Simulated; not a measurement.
Input for the program (plane-wave DFT, PAW):

```yaml
crystal:
  lattice:
    - [3.0378, -1.4044, 0.0]
    - [3.0378, 1.4044, 0.0]
    - [-1.81353, 0.0, 5.58578]
  atoms:
    - { symbol: Cu, position: [0.5, 0.5, 0.5], spin: 1.0 }
    - { symbol: Ag, position: [0.0, 0.0, 0.0] }
    - { symbol: O, position: [0.1457, 0.1457, 0.699] }
    - { symbol: O, position: [0.8543, 0.8543, 0.301] }
basis:
  ecutwfc: 420
kpoints:
  mp_grid: { grid: [8, 8, 4] }
hamiltonian:
  xc: pbe
  hubbard: { sites: [{ species: Cu, l: d, u_eff: 4.0 }] }
scf:
  occupations: { method: gaussian, width: 0.1 }
  lower_state_search: "off"
output:
  forces: true
  stress: true
  eigenvalues: true
  populations: true
magnetization:
  spin_polarized: true
```

It can be run as
```bash
dft run input.yaml --threads 1 --pin off --backend cpu --events-out ev --progress --plain --runs-dir out  # memory cap (--max-ram) not shown
```

Level of theory: DFT PBE+U, scalar-relativistic, plane waves, PAW.

From the run's log, abridged (final results; tables in files aren't shown):

```
WARN: the starting moments were not kept: the SCF closed with an absolute magnetisation of 4.4e-5 μB, where they sum to 1 μB in size (1 site). That is at most 0.1 of that sum. Measured as dr2_m measures the in/out step, that magnetisation stands 2.2e-9 eV from none, at or under the dr2_threshold of 1.0e-7 eV: it is no larger than a step whose dr2_m would equal this threshold. The system may hold no moment; this SCF shows only that its start led to no more than that. To try another start: raise the starting moments (crystal.atoms[].spin, magnetization.per_species, magnetization.initial_magnetization, or on a non-collinear deck that types none of these the spinor_matrix: blocks that start its  ...
SCF 1 converged in 20 iterations: F = -15345.917217 eV  dr2 = 4.79e-10
SCF converged after 20 iterations
Magnetization: 0.0000 μB (25.0000 up, 25.0000 down)
Absolute magnetization: 0.0000 μB (∫|ρ↑−ρ↓|, with the PAW one-centre terms)
Spin contamination: 0.0000 ħ² per cell (⟨S²⟩ above its minimum at these occupations)
Per-site moments (μB) at R_I (Å): [(2.41821960e-5, 0.76982289), (-5.78536034e-6, 0.91076109), (-4.34432094e-6, 0.76982289), (-4.34432094e-6, 0.76982289)]
Free energy (F): -15345.917217 eV
Harris-Foulkes:  -15345.917217 eV  (|F-HF|=7.82e-11)
Internal energy: -15345.914113 eV  (E = F + TS)
E sigma→0 (E₀):  -15345.915665 eV
Entropy (-TS):   -0.003103 eV (-0.776 meV/atom)
Fermi energy:    11.457289 eV
--- Per-component energies (eV) ---
  E_band       = -760.437267
  E_kinetic    = 1170.667262
  E_local      = -7888.562146  (includes V_loc(G=0)·N_el)
  E_nonlocal   = 564.288805
  E_hartree    = 3434.267415
  E_xc         = -419.218194
  E_vxc        = -535.044279  (∫ρ·V_xc dr)
  E_hubbard    = 1.003774  (on-site DFT+U / exact-exchange correction)
  E_vhub       = -16.579399  (the Hubbard potential's part of the band-sum identity)
  E_paw        = -5875.265609  (= ΣΔE_a)
  E_vpaw       = -923.748672  (= ΣTr[D̂ρ^β])
  E_aug_tail   = 0.005053  (compensation charges beyond the density's cutoff)
  E_ewald      = -6333.100474
  E_smearing   = -0.003103  (= −TS)
--- Forces (eV/Å), atoms counted from 1 ---
  atom   1  Cu     0.00000000     0.00000000     0.00000000
  atom   2  Ag     0.00000000     0.00000000     0.00000000
  atom   3  O     -0.04250788     0.00000000     0.60976432
  atom   4  O      0.04250788     0.00000000    -0.60976432
--- Stress (GPa, compression-positive) ---
        2.568366       0.000000       2.553948
        0.000000       6.798554       0.000000
        2.553949       0.000000       3.380070
  P = ⅓ Tr σ = 4.2490 GPa (42.490 kbar)
--- Band table (eV; the first three rows and the last of 156) ---
  k-point 0 ↑: bands = ["-101.1277", "-79.1896", "-58.8038", "-58.7814", "-57.8606", "-42.7212", "-42.6799", "-42.6072", "-7.6115", "-6.2958", "3.9431", "5.5948", "5.8903", "7.0168", "7.2048", "7.3176", "7.4258", "8.2496", "8.7913", "8.7998", "9.1157", "9.1799", "9.2126", "9.4249", "11.0033", "12.7032", "12.8355", "17.3893", "19.4272", "24.4369", "25.8185"]
  k-point 1 ↑: bands = ["-101.1277", "-79.1894", "-58.8038", "-58.7814", "-57.8606", "-42.7212", "-42.6799", "-42.6073", "-7.5543", "-6.3775", "4.2217", "5.6202", "5.9940", "6.8791", "7.1253", "7.3035", "7.3233", "7.8411", "8.4540", "8.7309", "9.0297", "9.1032", "9.5908", "9.7495", "11.0073", "12.6389", "13.4619", "16.7461", "20.1402", "24.2783", "25.6795"]
  k-point 2 ↑: bands = ["-101.1277", "-79.1892", "-58.8038", "-58.7814", "-57.8606", "-42.7213", "-42.6799", "-42.6073", "-7.4886", "-6.4674", "4.5953", "5.6468", "6.1713", "6.5050", "6.8973", "7.2539", "7.3294", "7.6805", "8.2554", "8.7139", "8.7934", "9.0970", "9.8273", "10.3100", "10.6974", "12.5698", "14.4119", "15.8572", "21.0741", "23.4815", "25.7962"]
  k-point 77 ↓: bands = ["-101.1280", "-79.1881", "-58.8041", "-58.7815", "-57.8625", "-42.7326", "-42.6830", "-42.6160", "-7.1952", "-6.2781", "4.3421", "5.4943", "5.6279", "5.9373", "6.7476", "7.4818", "7.5241", "7.5437", "8.1939", "8.7167", "9.2848", "9.5313", "9.8197", "9.8967", "11.1092", "12.4755", "15.9831", "16.7155", "19.4756", "20.8706", "22.9352"]
Occupation matrices written to <dir>
--- Löwdin populations: 4 sites ---
  site symbol q [e]    m [muB]
     0     Cu     17.8482     0.0000
     1     Ag     18.3102     0.0000
     2      O      6.8196     0.0000
     3      O      6.8196     0.0000
  spilling = 0.004049 (of n_electrons = 50.000000)
```

The run converged.

The k mesh is coarse.

The PBE+U single point behind this (4 atoms in its input) took 17 s (wall time) on one thread (processor not recorded). The program was a development build.
